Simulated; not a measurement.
# P2Pt: random packings

This session takes P2Pt and sets out to throw the atoms together at random, relax, and see how far above the crystal the cells end.

The COD entry's cell or inner coordinates are ideal or old and differ from later refinements, so a difference from it is no clean test against experiment.

Method: DFT PBE, scalar-relativistic, plane waves, PAW.

## Step 1: The structure to begin with

Symmetry: Pa-3, No. 205, cubic system. Conventional cell: a = 5.680 Å, b = 5.680 Å, c = 5.680 Å, α = 90.00°, β = 90.00°, γ = 90.00°. Around P (site symmetry 3) lie 1 P at 2.28 Å and 3 Pt at 2.37 Å. Pt (site symmetry -3) has 6 P at 2.37 Å as nearest neighbours.

Structure file:

```
P Pt
1.0
     5.68000    0.00000    0.00000
     0.00000    5.68000    0.00000
     0.00000    0.00000    5.68000
P Pt
8 4
Direct
  0.38400 0.38400 0.38400
  0.11600 0.61600 0.88400
  0.88400 0.11600 0.61600
  0.61600 0.88400 0.11600
  0.61600 0.61600 0.61600
  0.88400 0.38400 0.11600
  0.11600 0.88400 0.38400
  0.38400 0.11600 0.88400
  0.00000 0.00000 0.00000
  0.50000 0.00000 0.50000
  0.50000 0.50000 0.00000
  0.00000 0.50000 0.50000
```

The structure comes from the Crystallography Open Database.

## Step 2: A first look at the start

input.yaml reads:

```yaml
crystal:
  lattice:
    - [5.68, 0.0, 0.0]
    - [0.0, 5.68, 0.0]
    - [0.0, 0.0, 5.68]
  atoms:
    - { symbol: P, position: [0.384, 0.384, 0.384] }
    - { symbol: P, position: [0.116, 0.616, 0.884] }
    - { symbol: P, position: [0.884, 0.116, 0.616] }
    - { symbol: P, position: [0.616, 0.884, 0.116] }
    - { symbol: P, position: [0.616, 0.616, 0.616] }
    - { symbol: P, position: [0.884, 0.384, 0.116] }
    - { symbol: P, position: [0.116, 0.884, 0.384] }
    - { symbol: P, position: [0.384, 0.116, 0.884] }
    - { symbol: Pt, position: [0.0, 0.0, 0.0] }
    - { symbol: Pt, position: [0.5, 0.0, 0.5] }
    - { symbol: Pt, position: [0.5, 0.5, 0.0] }
    - { symbol: Pt, position: [0.0, 0.5, 0.5] }
basis:
  ecutwfc: 420
kpoints:
  mp_grid: { grid: [4, 4, 4] }
hamiltonian:
  xc: pbe
scf:
  occupations: { method: gaussian, width: 0.1 }
output:
  forces: true
  stress: true
  eigenvalues: true
```

On the command line:

```
$ dft run input.yaml --threads 2 --pin off --max-ram 4096MiB --backend cpu --events-out ev --progress --plain --runs-dir out
```

Standard output, shortened:

```text
[...]
SCF converged after 6 iterations
Free energy (F): -56145.717580 eV
[...]
E sigma→0 (E₀):  -56145.717580 eV
Fermi energy:    14.765010 eV
[...]
--- Forces (eV/Å), atoms counted from 1 ---
  atom   1  P      0.68633165     0.68633165     0.68633165
  atom   2  P     -0.68633165    -0.68633165     0.68633165
  atom   3  P      0.68633165    -0.68633165    -0.68633165
  atom   4  P     -0.68633165     0.68633165    -0.68633165
  atom   5  P     -0.68633165    -0.68633165    -0.68633165
  atom   6  P      0.68633165     0.68633165    -0.68633165
  atom   7  P     -0.68633165     0.68633165     0.68633165
  atom   8  P      0.68633165    -0.68633165     0.68633165
[...]
--- Stress (GPa, compression-positive) ---
        7.200212      -0.000000       0.000000
       -0.000000       7.200212       0.000000
        0.000000       0.000000       7.200212
  P = ⅓ Tr σ = 7.2002 GPa (72.002 kbar)
--- Band table (eV; the first three rows and the last of 11) ---
[...]
```

It took 5.1 s on 2 threads of Intel Xeon Platinum 8488C (Sapphire Rapids), shared host; peak memory 0.55 GiB.

The probe gives pressure 7.2 GPa, largest force 1.19 eV/Å, gap on this mesh 1.61 eV. Stress or forces are large, so a loose relaxation on a coarse mesh comes first.

## Step 3: A loose first relaxation

input.yaml, as its differences from that of step 2:

```diff
@@ -30 +30,6 @@
   eigenvalues: true
+relax:
+  adjacent_minimum: "off"
+  f_tol: 0.05
+  max_steps: 80
+  cell: { stress_tol: 0.5 }
```

On the command line:

```
$ dft run input.yaml --threads 2 --pin off --max-ram 4096MiB --backend cpu --events-out ev --progress --plain --runs-dir out
```

Standard output:

```text
Warning: RAYON_NUM_THREADS=2 ignored (pool sized by the plan → 2); use --threads N
Engine: dft, x86_64-unknown-linux-gnu
Pseudopotentials: kind: paw
Pseudopotential: P, paw, valence charge 5, recommended cutoff 420 eV (normal), P.paw
Pseudopotential: Pt, paw, valence charge 18, recommended cutoff 420 eV (normal), Pt.paw
Functional definition: PBE
  parameter kappa = 0.804
  parameter beta = 0.06672455060314922
  exchange = pbe_x(kappa = kappa, mu = beta*pi^2/3)
  correlation = pbe_c(beta = beta)
Crystal: 12 atoms, lattice volume = 183.250 Å³
Basis set: ecut = 420 eV, 3695 PW (Γ), exchange–correlation on 80×80×80 points (8 copies of the dense FFT grid, shifted against one another)
Bands: 68, of which v1, the nominal top of the filled ones, is band 56 counted from 1 (55 counted from 0)
Symmetry: 24 space group operations
Space group: Pa-3 (ITA 205), of the structure as read, at distance tolerance 5.7e-5 Å
k-points: 11 of 64
Non-local potential: P, projectors of the file, l = 0: 2, l = 1: 2, l = 2: 2
Non-local potential: Pt, projectors of the file, l = 0: 3, l = 1: 2, l = 2: 2, l = 3: 1
PAW form: soft (Blöchl's): semilocal exchange-correlation on the pseudo side does not see the compensation charge
PAW one-centre angular grid: P, 110 points (default); XC on 64 Gauss nodes
PAW one-centre angular grid: Pt, 590 points (default); XC on 64 Gauss nodes
Initial density: superposition of atomic densities (neutral atoms: chi_scale 0, normalization atom), corrected by the library's trained network
Initial wavefunctions: pseudopotential atomic-orbital guess
Functional: x = pbe(κ = 0.804, μ = 0.2195149727645171), c = pbe(β = 0.06672455060314922)
SCF iter   1: F=—  HF=-56145.736867 eV  |F-HF|=—  |Δ(HF+E_count)|=         —  Δρ=5.65e-3  dr2=8.28e-2  ethr=1.77e-3  ⟨swp⟩=9.7  Hψ=3490  notcnv=0
preconditioner: auto → Resta (q_TF=auto, 2.513 Å⁻¹)  ε∞=8.9  [insulator: Δε(μ)=1.615 eV  Ē_g=8.723 eV  σ=0.100 eV  W_gap=1.00  n_scr=56 (ndim 8)  ℏωp=24.5 eV  f_vac=0.000  D(μ)=0.00/eV (n_scr^D=0)  ε∞_Penn≈8.9]
SCF iter   2: F=—  HF=-56145.718612 eV  |F-HF|=—  |Δ(HF+E_count)|=   1.83e-2  Δρ=1.91e-3  dr2=5.33e-3  ethr=7.39e-5  ⟨swp⟩=2.1  Hψ=1109  notcnv=0
SCF iter   3: F=—  HF=-56145.717770 eV  |F-HF|=—  |Δ(HF+E_count)|=   8.43e-4  Δρ=9.15e-4  dr2=1.26e-3  ethr=4.76e-6  ⟨swp⟩=2.2  Hψ=1036  notcnv=0
SCF iter   4: F=—  HF=-56145.717571 eV  |F-HF|=—  |Δ(HF+E_count)|=   1.98e-4  Δρ=1.15e-4  dr2=1.68e-5  ethr=1.12e-6  ⟨swp⟩=2.0  Hψ=1113  notcnv=0
SCF iter   5: F=—  HF=-56145.717580 eV  |F-HF|=—  |Δ(HF+E_count)|=   9.10e-6  Δρ=2.29e-5  dr2=1.16e-6  ethr=1.50e-8  ⟨swp⟩=2.5  Hψ=1149  notcnv=0
SCF iter   6: F=-56145.717580 eV  HF=-56145.717580 eV  |F-HF|=8.87e-9  |Δ(HF+E_count)|=   6.95e-8  Δρ=4.19e-6  dr2=2.91e-8  ethr=8.93e-11  ⟨swp⟩=11.1  Hψ=3538  notcnv=0
SCF 1 converged in 6 iterations: F = -56145.717580 eV  dr2 = 2.91e-8
relax step   1: F+E_penalty+E_count = -56145.71758018 eV  Δ(F+E_penalty+E_count) = +0.000e0 eV  max|allowed force component| = 6.863e-1 eV/Å  Δτ_max = 0.0000 Å  P = +7.200 GPa  Ω = 183.250 Å³  (6 SCF iters, dr2 threshold 1.00e-7 eV, accepted)
Crystal: 12 atoms, lattice volume = 192.871 Å³
Basis set: ecut = 420 eV, 3791 PW (Γ), exchange–correlation on 80×80×80 points (8 copies of the dense FFT grid, shifted against one another)
Initial density: handed on by an earlier stage of this run
Initial wavefunctions: those handed on with the density
iter 1 solved again at ethr=1.28e-4 eV; its pass at ethr=3.10e-3 eV (dr2=1.44e-1 eV) is discarded
SCF iter   1: F=—  HF=-56146.140076 eV  |F-HF|=—  |Δ(HF+E_count)|=         —  Δρ=8.06e-3  dr2=1.53e-1  ethr=1.28e-4  ⟨swp⟩=1.5  Hψ=3676  notcnv=0
preconditioner: auto → Resta (q_TF=auto, 2.492 Å⁻¹)  ε∞=9.1  [insulator: Δε(μ)=1.407 eV  Ē_g=8.427 eV  σ=0.100 eV  W_gap=1.00  n_scr=56 (ndim 8)  ℏωp=23.9 eV  f_vac=0.000  D(μ)=0.00/eV (n_scr^D=0)  ε∞_Penn≈9.1]
SCF iter   2: F=—  HF=-56146.118420 eV  |F-HF|=—  |Δ(HF+E_count)|=   2.17e-2  Δρ=4.06e-3  dr2=3.28e-2  ethr=1.28e-4  ⟨swp⟩=1.1  Hψ=749  notcnv=0
SCF iter   3: F=—  HF=-56146.113922 eV  |F-HF|=—  |Δ(HF+E_count)|=   4.50e-3  Δρ=7.09e-4  dr2=6.70e-4  ethr=2.93e-5  ⟨swp⟩=2.5  Hψ=1083  notcnv=0
SCF iter   4: F=—  HF=-56146.113943 eV  |F-HF|=—  |Δ(HF+E_count)|=   2.09e-5  Δρ=1.11e-4  dr2=2.13e-5  ethr=5.98e-7  ⟨swp⟩=2.2  Hψ=1220  notcnv=0
SCF iter   5: F=—  HF=-56146.113955 eV  |F-HF|=—  |Δ(HF+E_count)|=   1.23e-5  Δρ=2.98e-5  dr2=2.16e-6  ethr=1.91e-8  ⟨swp⟩=2.0  Hψ=1200  notcnv=0
SCF iter   6: F=-56146.113956 eV  HF=-56146.113956 eV  |F-HF|=2.69e-8  |Δ(HF+E_count)|=   2.92e-7  Δρ=5.28e-6  dr2=4.14e-8  ethr=1.07e-9  ⟨swp⟩=6.9  Hψ=3077  notcnv=0
SCF 2 converged in 6 iterations: F = -56146.113956 eV  dr2 = 4.14e-8
relax step   2: F+E_penalty+E_count = -56146.11395575 eV  Δ(F+E_penalty+E_count) = -3.964e-1 eV  max|allowed force component| = 1.644e-1 eV/Å  Δτ_max = 0.0456 Å  P = -2.374 GPa  Ω = 192.871 Å³  energy of the carried Pulay correction = -3.254e-3 eV  (6 SCF iters, dr2 threshold 1.20e-6 eV, accepted)
Crystal: 12 atoms, lattice volume = 190.435 Å³
Basis set: ecut = 420 eV, 3743 PW (Γ), exchange–correlation on 80×80×80 points (8 copies of the dense FFT grid, shifted against one another)
iter 1 solved again at ethr=1.46e-5 eV; its pass at ethr=3.10e-3 eV (dr2=1.63e-2 eV) is discarded
SCF iter   1: F=—  HF=-56146.149473 eV  |F-HF|=—  |Δ(HF+E_count)|=         —  Δρ=2.50e-3  dr2=1.62e-2  ethr=1.46e-5  ⟨swp⟩=1.3  Hψ=3547  notcnv=0
preconditioner: auto → Resta (q_TF=auto, 2.497 Å⁻¹)  ε∞=9.0  [insulator: Δε(μ)=1.550 eV  Ē_g=8.510 eV  σ=0.100 eV  W_gap=1.00  n_scr=56 (ndim 8)  ℏωp=24.1 eV  f_vac=0.000  D(μ)=0.00/eV (n_scr^D=0)  ε∞_Penn≈9.0]
SCF iter   2: F=—  HF=-56146.146846 eV  |F-HF|=—  |Δ(HF+E_count)|=   2.63e-3  Δρ=1.31e-3  dr2=4.25e-3  ethr=1.44e-5  ⟨swp⟩=1.1  Hψ=750  notcnv=0
SCF iter   3: F=—  HF=-56146.145888 eV  |F-HF|=—  |Δ(HF+E_count)|=   9.57e-4  Δρ=1.57e-4  dr2=4.85e-5  ethr=3.80e-6  ⟨swp⟩=2.2  Hψ=1123  notcnv=0
SCF iter   4: F=—  HF=-56146.145799 eV  |F-HF|=—  |Δ(HF+E_count)|=   8.92e-5  Δρ=3.58e-5  dr2=1.97e-6  ethr=4.33e-8  ⟨swp⟩=2.0  Hψ=1198  notcnv=0
iter 5 did not close the SCF: its close was put off for the readings that it lacked (scf_convergence_deferred on its scf_iter line)
SCF iter   5: F=-56146.145800 eV  HF=-56146.145800 eV  |F-HF|=2.95e-8  |Δ(HF+E_count)|=   7.35e-7  Δρ=5.52e-6  dr2=5.96e-8  ethr=1.76e-9  ⟨swp⟩=2.0  Hψ=1188  notcnv=0
SCF iter   6: F=-56146.145800 eV  HF=-56146.145800 eV  |F-HF|=8.22e-10  |Δ(HF+E_count)|=   4.09e-8  Δρ=1.05e-6  dr2=1.99e-9  ethr=5.32e-11  ⟨swp⟩=4.1  Hψ=2720  notcnv=0
SCF 3 converged in 6 iterations: F = -56146.145800 eV  dr2 = 1.99e-9
relax step   3: F+E_penalty+E_count = -56146.14579993 eV  Δ(F+E_penalty+E_count) = -3.184e-2 eV  max|allowed force component| = 4.538e-2 eV/Å  Δτ_max = 0.0143 Å  P = -0.007 GPa  Ω = 190.435 Å³  energy of the carried Pulay correction = -2.446e-3 eV  (6 SCF iters, dr2 threshold 1.20e-6 eV, accepted)
Initial wavefunctions: pseudopotential atomic-orbital guess (no wavefunctions were taken with the density)
iter 1 solved again at ethr=3.97e-7 eV; its pass at ethr=3.10e-3 eV (dr2=4.45e-4 eV) is discarded
SCF iter   1: F=—  HF=-56146.148496 eV  |F-HF|=—  |Δ(HF+E_count)|=         —  Δρ=8.59e-5  dr2=1.98e-6  ethr=3.97e-7  ⟨swp⟩=3.0  Hψ=5498  notcnv=0
preconditioner: auto → Resta (q_TF=auto, 2.497 Å⁻¹)  ε∞=9.0  [insulator: Δε(μ)=1.541 eV  Ē_g=8.518 eV  σ=0.100 eV  W_gap=1.00  n_scr=56 (ndim 8)  ℏωp=24.1 eV  f_vac=0.000  D(μ)=0.00/eV (n_scr^D=0)  ε∞_Penn≈9.0]
SCF iter   2: F=—  HF=-56146.148406 eV  |F-HF|=—  |Δ(HF+E_count)|=   8.95e-5  Δρ=4.36e-5  dr2=4.73e-7  ethr=1.76e-9  ⟨swp⟩=2.6  Hψ=1341  notcnv=0
iter 3 did not close the SCF: its close was put off for the readings that it lacked (scf_convergence_deferred on its scf_iter line)
SCF iter   3: F=-56146.148410 eV  HF=-56146.148410 eV  |F-HF|=1.19e-8  |Δ(HF+E_count)|=   3.22e-6  Δρ=2.78e-6  dr2=2.27e-9  ethr=4.23e-10  ⟨swp⟩=2.9  Hψ=1376  notcnv=0
iter 4 did not close the SCF: its close was put off for the readings that it lacked (scf_convergence_deferred on its scf_iter line)
SCF iter   4: F=-56146.148410 eV  HF=-56146.148410 eV  |F-HF|=1.02e-10  |Δ(HF+E_count)|=   1.20e-8  Δρ=4.36e-7  dr2=1.57e-10  ethr=2.03e-12  ⟨swp⟩=2.0  Hψ=1386  notcnv=0
iter 5 did not close the SCF: its close was put off for the readings that it lacked (scf_convergence_deferred on its scf_iter line)
SCF iter   5: F=-56146.148410 eV  HF=-56146.148410 eV  |F-HF|=7.28e-12  |Δ(HF+E_count)|=  1.16e-10  Δρ=5.75e-8  dr2=5.84e-12  ethr=1.00e-12  ⟨swp⟩=1.3  Hψ=753  notcnv=0
iter 6 did not close the SCF: its close was put off for the readings that it lacked (scf_convergence_deferred on its scf_iter line)
SCF iter   6: F=-56146.148410 eV  HF=-56146.148410 eV  |F-HF|=2.18e-11  |Δ(HF+E_count)|=  3.64e-11  Δρ=1.27e-8  dr2=2.86e-13  ethr=1.00e-12  ⟨swp⟩=1.4  Hψ=754  notcnv=0
SCF iter   7: F=-56146.148410 eV  HF=-56146.148410 eV  |F-HF|=7.28e-12  |Δ(HF+E_count)|=  2.18e-11  Δρ=2.55e-9  dr2=1.69e-14  ethr=1.00e-12  ⟨swp⟩=2.7  Hψ=1973  notcnv=0
SCF 4 converged in 7 iterations: F = -56146.148410 eV  dr2 = 1.69e-14
relax step   4: F+E_penalty+E_count = -56146.14840970 eV  Δ(F+E_penalty+E_count) = -2.610e-3 eV  max|allowed force component| = 4.539e-2 eV/Å  Δτ_max = 0.0000 Å  P = -0.001 GPa  Ω = 190.435 Å³  stress off target by 1.31e-3 GPa  SCF on the basis re-selected at this cell (its energy is not comparable with the rows above)  (7 SCF iters)
basis re-selected at this cell: Δ(F+E_penalty+E_count) = -2.610e-3 eV, ΔP = +0.006 GPa vs the last step (what re-selecting the basis moved, of the pressure what is left beyond the Pulay correction that the steps carried, after the strain that the cell walked since its last selection, with what the two solves' SCF thresholds leave and, on support functions, any second-order correction that the steps lacked; it is no measure of the basis error at this ecutwfc). This SCF's stress stands 1.31e-3 GPa from its target on what of the cell is left free (relax.cell.stress_tol is 5.00e-1 GPa) and its largest allowed force component is 4.54e-2 eV/Å (relax.f_tol is 5.00e-2 eV/Å): within both
SCF converged after 7 iterations
Free energy (F): -56146.148410 eV
Harris-Foulkes:  -56146.148410 eV  (|F-HF|=7.28e-12)
Internal energy: -56146.148410 eV  (E = F + TS)
E sigma→0 (E₀):  -56146.148410 eV
Fermi energy:    13.845787 eV
--- Per-component energies (eV) ---
  E_band       = -990.712702
  E_kinetic    = 3118.961039
  E_local      = -9759.097476  (includes V_loc(G=0)·N_el)
  E_nonlocal   = 1050.280097
  E_hartree    = 3759.431393
  E_xc         = -1548.734735
  E_vxc        = -1710.923267  (∫ρ·V_xc dr)
  E_paw        = -42365.480182  (= ΣΔE_a)
  E_vpaw       = -1208.796678  (= ΣTr[D̂ρ^β])
  E_aug_tail   = 0.000811  (compensation charges beyond the density's cutoff)
  E_ewald      = -10401.509356
  E_smearing   = -0.000000  (= −TS)
  E_closure    = 0.000000  (closes the sum)
  Σ components = -56146.148410   (vs F -56146.148410, Δ=0.00e0)
--- Forces (eV/Å), atoms counted from 1 ---
  atom   1  P     -0.04539374    -0.04539374    -0.04539374
  atom   2  P      0.04539374     0.04539374    -0.04539374
  atom   3  P     -0.04539374     0.04539374     0.04539374
  atom   4  P      0.04539374    -0.04539374     0.04539374
  atom   5  P      0.04539374     0.04539374     0.04539374
  atom   6  P     -0.04539374    -0.04539374     0.04539374
  atom   7  P      0.04539374    -0.04539374    -0.04539374
  atom   8  P     -0.04539374     0.04539374    -0.04539374
  atom   9  Pt    -0.00000000     0.00000000    -0.00000000
  atom  10  Pt     0.00000000    -0.00000000     0.00000000
  atom  11  Pt     0.00000000     0.00000000    -0.00000000
  atom  12  Pt    -0.00000000     0.00000000    -0.00000000
  max |Σ_I F_I| component: 3.47e-17 eV/Å
--- Stress (GPa, compression-positive) ---
       -0.001306       0.000000      -0.000000
        0.000000      -0.001306       0.000000
       -0.000000       0.000000      -0.001306
  P = ⅓ Tr σ = -0.0013 GPa (-0.013 kbar)
--- Band table (eV; the first three rows and the last of 11) ---
  k-point 0: bands = ["-85.8023", "-85.8023", "-85.8023", "-85.8022", "-40.0337", "-40.0337", "-40.0337", "-40.0323", "-40.0323", "-40.0315", "-40.0315", "-40.0315", "-39.9128", "-39.9127", "-39.9127", "-39.9127", "-0.7397", "1.2905", "1.2905", "1.2905", "4.2511", "4.2511", "4.2511", "5.8272", "6.8383", "6.8383", "6.8383", "7.7506", "7.7506", "7.7506", "7.9891", "7.9891", "8.5599", "8.5599", "8.5599", "9.0948", "9.0948", "9.0948", "9.5016", "9.5016", "9.5016", "9.7486", "9.8044", "9.8044", "10.0685", "10.0685", "10.2071", "10.2071", "10.2071", "10.5930", "10.7859", "10.7859", "10.7859", "12.1335", "12.1335", "12.1335", "14.8712", "14.8712", "14.8712", "15.4658", "17.8773", "17.8773", "17.8773", "18.5177", "18.5177", "18.5177", "19.0229", "19.0229"]
  k-point 1: bands = ["-85.8023", "-85.8023", "-85.8023", "-85.8022", "-40.0335", "-40.0335", "-40.0335", "-40.0325", "-40.0322", "-40.0317", "-40.0317", "-40.0316", "-39.9128", "-39.9127", "-39.9127", "-39.9127", "-0.4892", "0.9609", "1.4171", "1.4227", "4.0327", "4.1824", "4.2054", "5.0155", "6.9439", "6.9700", "7.0775", "7.4751", "7.6761", "7.8571", "7.9762", "8.0151", "8.1508", "8.2972", "8.5232", "8.7285", "8.9399", "9.3627", "9.4170", "9.4763", "9.6017", "9.7067", "9.9202", "10.0611", "10.2038", "10.2083", "10.2695", "10.3079", "10.6851", "10.7926", "11.0350", "11.1569", "11.6072", "12.0545", "12.2918", "12.9935", "14.8628", "14.9220", "14.9330", "15.8570", "16.7422", "17.3082", "17.5709", "17.8600", "17.9732", "18.2792", "18.7117", "18.8092"]
  k-point 2: bands = ["-85.8023", "-85.8023", "-85.8022", "-85.8022", "-40.0332", "-40.0332", "-40.0330", "-40.0330", "-40.0320", "-40.0320", "-40.0319", "-40.0319", "-39.9127", "-39.9127", "-39.9127", "-39.9127", "0.1841", "0.1841", "1.5712", "1.5712", "4.0573", "4.0573", "4.2552", "4.2552", "6.8799", "6.8799", "7.1894", "7.1894", "7.5056", "7.5056", "8.0354", "8.0354", "8.1787", "8.1787", "9.0578", "9.0578", "9.0581", "9.0581", "9.1333", "9.1333", "9.8993", "9.8993", "9.9566", "9.9566", "10.2202", "10.2202", "10.2354", "10.2354", "11.4101", "11.4101", "11.5102", "11.5102", "12.3782", "12.3782", "12.4850", "12.4850", "15.2674", "15.2674", "15.5129", "15.5129", "16.3164", "16.3164", "17.5915", "17.5915", "17.6191", "17.6191", "18.5901", "18.5901"]
  k-point 10: bands = ["-85.8022", "-85.8022", "-85.8022", "-85.8022", "-40.0336", "-40.0336", "-40.0336", "-40.0336", "-40.0314", "-40.0314", "-40.0314", "-40.0314", "-39.9127", "-39.9127", "-39.9127", "-39.9127", "1.4144", "1.4144", "1.4144", "1.4144", "2.9246", "2.9246", "2.9246", "2.9246", "6.6688", "6.6688", "6.6688", "6.6688", "7.5194", "7.5194", "7.5194", "7.5194", "9.5491", "9.5491", "9.5491", "9.5491", "9.8286", "9.8286", "9.8286", "9.8286", "9.9362", "9.9362", "9.9362", "9.9362", "10.1181", "10.1181", "10.1181", "10.1181", "12.5429", "12.5429", "12.5429", "12.5429", "12.7896", "12.7896", "12.7896", "12.7896", "14.6127", "14.6127", "14.6127", "14.6127", "16.1999", "16.1999", "16.1999", "16.1999", "18.0222", "18.0222", "18.0222", "18.0222"]
--- Relaxed structure (3 steps of the walk, 3 accepted, 1 SCFs on fresh bases) ---
  F+E_penalty+E_count = -56146.14840970 eV   max|allowed force component| = 4.539e-2 eV/Å   (the final SCF, on the basis selected at the relaxed cell)
  cell:  # Å, volume = 190.4350 Å³
    - [5.753280911913388, -1.2839532962581572e-34, 7.703719777548943e-34]
    - [-6.4197664812907865e-34, 5.753280911913388, 0.0]
    - [2.5679065925163143e-34, 0.0, 5.753280911913388]
  atoms:
    - { symbol: P, position: [0.390090714016785, 0.390090714016785, 0.390090714016785] }
    - { symbol: P, position: [0.10990928598321502, 0.6099092859832149, 0.8900907140167852] }
    - { symbol: P, position: [0.8900907140167852, 0.10990928598321502, 0.6099092859832149] }
    - { symbol: P, position: [0.6099092859832149, 0.8900907140167852, 0.10990928598321502] }
    - { symbol: P, position: [0.6099092859832149, 0.6099092859832149, 0.6099092859832149] }
    - { symbol: P, position: [0.8900907140167852, 0.390090714016785, 0.10990928598321502] }
    - { symbol: P, position: [0.10990928598321502, 0.8900907140167852, 0.390090714016785] }
    - { symbol: P, position: [0.390090714016785, 0.10990928598321502, 0.8900907140167852] }
    - { symbol: Pt, position: [-1.5270453133598646e-19, 1.018030208906576e-19, -5.090151044532885e-20] }
    - { symbol: Pt, position: [0.5, 1.0180302089065766e-19, 0.5] }
    - { symbol: Pt, position: [0.5, 0.5, -5.090151044532884e-20] }
    - { symbol: Pt, position: [-1.5270453133598638e-19, 0.5, 0.5] }
```

Run time: 28 s. Hardware: 2 threads of Intel Xeon Platinum 8488C (Sapphire Rapids), shared host; peak memory 0.61 GiB.

The steps of the relaxation:

| step | E - E(step 1) (eV/cell) | largest force component (eV/Å) | pressure (GPa) | volume (Å³) |
| --- | --- | --- | --- | --- |
| 1 | 0.0000 | 0.6863 | 7.20 | 183.25 |
| 2 | -0.3964 | 0.1644 | -2.37 | 192.87 |
| 3 | -0.4282 | 0.0454 | -0.01 | 190.43 |
| 4 | -0.4308 | 0.0454 | 0.00 | 190.43 |

Step 1 is the start. Step 4 repeats the geometry before it on a plane-wave basis chosen anew for that cell, so its energy need not be comparable with the rows above.

|  | before | after | change |
| --- | --- | --- | --- |
| a (Å) | 5.680 | 5.753 | +1.3 % |
| b (Å) | 5.680 | 5.753 | +1.3 % |
| c (Å) | 5.680 | 5.753 | +1.3 % |
| volume (Å³/atom) | 15.27 | 15.87 | +3.9 % |
| shortest distance (Å) | 2.282 | 2.190 | -4.0 % |
| space group (0.01 Å) | Pa-3 | Pa-3 | same |

Forces and stress were held to the start's 24 operations: a distortion of lower symmetry was not tested.

[end of part 1 of 3]
